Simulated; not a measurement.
This run on SiO2 needs a look.

input.yaml

```yaml
crystal:
  lattice:
    - [5.0605222284, 0.0, 0.0]
    - [-2.5302611142, 4.3825408062, 0.0]
    - [0.0, 0.0, 5.54135331]
  atoms:
    - { symbol: Si, position: [0.5, 0.0, 0.0] }
    - { symbol: Si, position: [0.5, 0.5, 0.6666666667] }
    - { symbol: Si, position: [0.0, 0.5, 0.3333333333] }
    - { symbol: O, position: [0.20860537, 0.79139463, 0.1666666667] }
    - { symbol: O, position: [0.20860537, 0.41721074, 0.5] }
    - { symbol: O, position: [0.41721074, 0.20860537, 0.8333333333] }
    - { symbol: O, position: [0.79139463, 0.20860537, 0.1666666667] }
    - { symbol: O, position: [0.79139463, 0.58278926, 0.5] }
    - { symbol: O, position: [0.58278926, 0.79139463, 0.8333333333] }
hamiltonian:
  xc: pbe
  pseudopotentials: { kind: paw }
kpoints:
  mp_grid: { grid: [6, 6, 5] }
scf:
  occupations: { method: fermi_dirac, width: 0.05 }
  mixing: { algorithm: anderson, beta: 0.005, ndim: 1 }
  max_iter: 50
output:
  forces: true
  stress: true
  eigenvalues: true
relax:
  f_tol: 0.01
  max_steps: 40
  cell: { stress_tol: 0.05 }
```

Potentials or basis: built-in PAW.

Command:

```bash
$ dft run input.yaml --threads 4 --pin off --max-ram 11264MiB --backend cpu --events-out ev --progress --plain --runs-dir out
```

Output:

```text
Warning: RAYON_NUM_THREADS=4 ignored (pool sized by the plan → 4); use --threads N
The last accepted step is kept in <dir> (removed where the run ends without a failure and the disk answers)
Engine: dft, aarch64-unknown-linux-gnu
Pseudopotentials: kind: paw
Pseudopotential: Si, paw, valence charge 4, recommended cutoff 420 eV (normal), Si.paw
Pseudopotential: O, paw, valence charge 6, recommended cutoff 420 eV (normal), O.paw
[... 229 lines left out ...]
SCF iter  32: F=—  HF=-5322.192294 eV  |F-HF|=—  |Δ(HF+E_count)|=   7.58e-4  Δρ=5.60e-5  dr2=2.12e-6  ethr=1.30e-8  ⟨swp⟩=3.1  Hψ=3567  notcnv=0
SCF iter  33: F=—  HF=-5322.192294 eV  |F-HF|=—  |Δ(HF+E_count)|=   6.47e-7  Δρ=8.32e-6  dr2=6.54e-8  ethr=4.42e-9  ⟨swp⟩=2.0  Hψ=2315  notcnv=0
SCF iter  34: F=—  HF=-5322.192294 eV  |F-HF|=—  |Δ(HF+E_count)|=   1.70e-8  Δρ=2.24e-7  dr2=3.79e-11  ethr=1.00e-12  ⟨swp⟩=4.2  Hψ=2997  notcnv=0
SCF iter  35: F=-5322.192294 eV  HF=-5322.192294 eV  |F-HF|=9.09e-13  |Δ(HF+E_count)|=  1.00e-11  Δρ=2.48e-8  dr2=9.74e-13  ethr=1.00e-12  ⟨swp⟩=3.0  Hψ=2319  notcnv=0
SCF iter  36: F=-5322.192294 eV  HF=-5322.192294 eV  |F-HF|=9.09e-13  |Δ(HF+E_count)|=    0.00e0  Δρ=2.48e-8  dr2=9.69e-13  ethr=1.00e-12  ⟨swp⟩=3.0  Hψ=2337  notcnv=0
SCF 5 converged in 36 iterations: F = -5322.192294 eV  dr2 = 9.69e-13
relax step   5: F+E_penalty+E_count = -5322.19229380 eV  Δ(F+E_penalty+E_count) = -1.234e-2 eV  max|allowed force component| = 7.355e-4 eV/Å  Δτ_max = 0.0000 Å  P = +0.169 GPa  Ω = 125.925 Å³  stress off target by 1.70e-1 GPa  SCF on the basis re-selected at this cell (its energy is not comparable with the rows above)  (36 SCF iters)
basis re-selected at this cell: Δ(F+E_penalty+E_count) = -1.234e-2 eV, ΔP = +0.178 GPa vs the last step (what re-selecting the basis moved, of the pressure what is left beyond the Pulay correction that the steps carried, after the strain that the cell walked since its last selection, with what the two solves' SCF thresholds leave and, on support functions, any second-order correction that the steps lacked; it is no measure of the basis error at this ecutwfc). This SCF's stress stands 1.70e-1 GPa from its target on what of the cell is left free (relax.cell.stress_tol is 5.00e-2 GPa) and its largest allowed force component is 7.35e-4 eV/Å (relax.f_tol is 1.00e-2 eV/Å): not within both, so this SCF does not close the relaxation
Crystal: 9 atoms, lattice volume = 126.070 Å³
```

Task: What happened, and what is wrong with the input?

Result: The calculation hadn't finished when its time ran out. The input holds a flaw that was put in on purpose: mixing far too weak (scf.mixing = algorithm anderson, beta 0.005, ndim 1).

Run time: the PBE cell relaxation behind this (9 atoms in its input) was stopped at its time limit after 40 s of wall time on 4 threads of Arm Neoverse V2, with a peak memory of 0.51 GiB. The host was shared, and the program was a development build.
